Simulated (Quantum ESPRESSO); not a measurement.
LaSe:

```
La Se
1.0
     0.00000    3.03000    3.03000
     3.03000    0.00000    3.03000
     3.03000    3.03000    0.00000
La Se
1 1
Direct
  0.00000 0.00000 0.00000
  0.50000 0.50000 0.50000
```

* Program: Quantum ESPRESSO 7.5
* Task: single point
* Functional: PBE
* Potentials or basis: SSSP 1.3 efficiency PBE
* Cutoff: 748 eV
* Density cutoff: 5987 eV
* k mesh: 8 × 8 × 8
* Occupations: fermi-dirac, width 0.05 eV
* Spin: no spin polarisation

On this cell: pressure 1.8 GPa; largest force zero by symmetry; band gap on the k mesh none (metal or under the smearing width).

The same run follows on a disturbed copy (atoms moved at random, drawn with an rms of 0.05 Å):

```xyz
2
Lattice="0.0000 3.0300 3.0300 3.0300 0.0000 3.0300 3.0300 3.0300 0.0000" Properties=species:S:1:pos:R:3 pbc="T T T"
La   -0.0287   -0.0106    0.0302
Se    3.0391    3.0469    3.0044
```

Task: What changes?

Result: The energy (extrapolated to zero smearing) moves by +8.4 meV/atom; pressure 2.0 GPa; largest force 0.457 eV/Å; band gap on the k mesh none (metal or under the smearing width).

Forces in eV/Å, atoms in the order of the input:
```
La   0.237  0.172 -0.351
Se  -0.237 -0.172  0.351
```

Stress tensor (GPa, compression positive):
```
 1.94 -0.03  0.05
-0.03  1.88  0.04
 0.05  0.04  2.07
```

Timing: of two timed runs behind this (PBE single point; inputs of 2 atoms), the shorter took 88 s of wall time and the longer 5.8 min, on one thread of Arm Neoverse V1. Launch command: `OMP_NUM_THREADS=1 pw.x -in pw.in > pw.out`. The hosts were shared with other jobs.
